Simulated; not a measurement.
Input and command of a calculation (plane waves; scalar-relativistic PAW potentials unless the input names others):

```yaml
crystal:
  lattice:
    - [2.20183439, 0.0, 0.0]
    - [0.0, 2.20183439, 0.0]
    - [0.0, 0.0, 4.50509964]
  atoms:
    - { symbol: Ti, position: [0.0, 0.0, -0.0120165371] }
    - { symbol: Ti, position: [0.5, 0.5, 0.2620165371] }
    - { symbol: W, position: [0.0, 0.0, 0.5072170692] }
    - { symbol: W, position: [0.5, 0.5, 0.7427829308] }
basis:
  ecutwfc: 420
kpoints:
  mp_grid: { grid: [12, 12, 6] }
hamiltonian:
  xc: pbesol
scf:
  occupations: { method: gaussian, width: 0.1 }
  max_iter: 75
output:
  forces: true
  eigenvalues: true
  stress: true
```

```bash
dft run input.yaml --threads 2 --pin off --max-ram 5120MiB --backend cpu --events-out ev --progress --plain --runs-dir out
```

Abridged log:
```
Pseudopotentials: kind: paw
Pseudopotential: Ti, paw, valence charge 12, recommended cutoff 420 eV (normal)
Pseudopotential: W, paw, valence charge 14, recommended cutoff 420 eV (normal)
Functional definition: PBEsol
Crystal: 4 atoms, lattice volume = 21.841 Å³
Basis set: ecut = 420 eV, 419 PW (Γ), exchange–correlation on 30×30×64 points (8 copies of the dense FFT grid, shifted against one another)
Bands: 32, of which v1, the nominal top of the filled ones, is band 26 counted from 1 (25 counted from 0)
Symmetry: 16 space group operations
Space group: P4/nmm (ITA 129), of the structure as read, at distance tolerance 2.8e-5 Å
k-points: 112 of 864
Initial density: superposition of atomic densities (neutral atoms: chi_scale 0, normalization atom), corrected by the library's trained network
Initial wavefunctions: pseudopotential atomic-orbital guess
Functional: x = pbesol(κ = 0.804, μ = 0.12345679), c = pbesol(β = 0.046)
SCF iter   1: F=—  HF=-25555.499203 eV  |F-HF|=—  |Δ(HF+E_count)|=         —  Δρ=1.35e0  dr2=9.12e2  ethr=1.77e-3  ⟨swp⟩=9.7  Hψ=22905  notcnv=0  defer=28
SCF iter   2: F=—  HF=-25395.486548 eV  |F-HF|=—  |Δ(HF+E_count)|=    1.60e2  Δρ=6.00e-1  dr2=1.89e2  ethr=1.77e-3  ⟨swp⟩=7.6  Hψ=13833  notcnv=0  defer=175
SCF iter   3: F=—  HF=-25372.366858 eV  |F-HF|=—  |Δ(HF+E_count)|=    2.31e1  Δρ=1.74e-1  dr2=1.75e1  ethr=1.77e-3  ⟨swp⟩=11.5  Hψ=17710  notcnv=0  defer=230
SCF iter   4: F=—  HF=-25371.200430 eV  |F-HF|=—  |Δ(HF+E_count)|=    1.17e0  Δρ=4.01e-2  dr2=3.62e-1  ethr=1.77e-3  ⟨swp⟩=8.9  Hψ=11684  notcnv=0  defer=187
SCF iter   5: F=—  HF=-25371.281074 eV  |F-HF|=—  |Δ(HF+E_count)|=   8.06e-2  Δρ=1.63e-2  dr2=1.04e-1  ethr=6.96e-4  ⟨swp⟩=4.1  Hψ=7519  notcnv=0  defer=143
SCF iter   6: F=—  HF=-25371.274787 eV  |F-HF|=—  |Δ(HF+E_count)|=   6.29e-3  Δρ=3.45e-3  dr2=2.36e-3  ethr=2.01e-4  ⟨swp⟩=3.9  Hψ=6518  notcnv=0  defer=141
SCF iter   7: F=—  HF=-25371.274376 eV  |F-HF|=—  |Δ(HF+E_count)|=   4.11e-4  Δρ=6.79e-4  dr2=8.26e-5  ethr=4.54e-6  ⟨swp⟩=2.6  Hψ=6529  notcnv=0  defer=139
SCF iter   8: F=—  HF=-25371.274370 eV  |F-HF|=—  |Δ(HF+E_count)|=   5.83e-6  Δρ=1.69e-4  dr2=7.48e-6  ethr=1.59e-7  ⟨swp⟩=2.9  Hψ=6692  notcnv=0  defer=138
SCF iter   9: F=—  HF=-25371.274368 eV  |F-HF|=—  |Δ(HF+E_count)|=   1.43e-6  Δρ=2.85e-5  dr2=2.22e-7  ethr=1.44e-8  ⟨swp⟩=2.5  Hψ=5520  notcnv=0  defer=138
SCF iter  10: F=-25371.274368 eV  HF=-25371.274368 eV  |F-HF|=1.19e-9  |Δ(HF+E_count)|=   2.66e-8  Δρ=4.56e-6  dr2=2.14e-9  ethr=1.92e-10  ⟨swp⟩=13.9  Hψ=23184  notcnv=0
SCF 1 converged in 10 iterations: F = -25371.274368 eV  dr2 = 2.14e-9
SCF converged after 10 iterations
Free energy (F): -25371.274368 eV
Harris-Foulkes:  -25371.274368 eV  (|F-HF|=1.19e-9)
Internal energy: -25371.267988 eV  (E = F + TS)
E sigma→0 (E₀):  -25371.271178 eV
Entropy (-TS):   -0.006380 eV (-1.595 meV/atom)
Fermi energy:    56.483533 eV
--- Forces (eV/Å), atoms counted from 1 ---
  atom   1  Ti     0.00000000     0.00000000    23.64076450
  atom   2  Ti     0.00000000     0.00000000   -23.64076450
  atom   3  W      0.00000000     0.00000000   -38.65114361
  atom   4  W      0.00000000     0.00000000    38.65114361
--- Stress (GPa, compression-positive) ---
     1713.611410       0.000000       0.000000
        0.000000    1713.611410       0.000000
        0.000000       0.000000    1563.482363
  P = ⅓ Tr σ = 1663.5684 GPa (16635.684 kbar)
```

Problem. The run was meant for a cell not far from equilibrium. What should be changed?

Solution. The fault is a lattice far too small (lattice vectors times 0.700). Setting it back cures it. The run converged all the same, with an energy at zero smearing 22.4 eV/atom above the reference's, pressure 1663.57 GPa, largest force 38.651 eV/Å, no gap on the mesh, so convergence alone doesn't show that an input is right. A reference run of the cell with lattice vectors 3.1455 0.0000 0.0000; 0.0000 3.1455 0.0000; 0.0000 0.0000 6.4359 Å and the atoms in their places converged, and the end of its own relaxation has pressure 0.00 GPa, largest force 0.001 eV/Å, no gap on the mesh.

Time: 5.1 s on 2 threads of Arm Neoverse V1, with other jobs on the host, peak memory 0.36 GiB.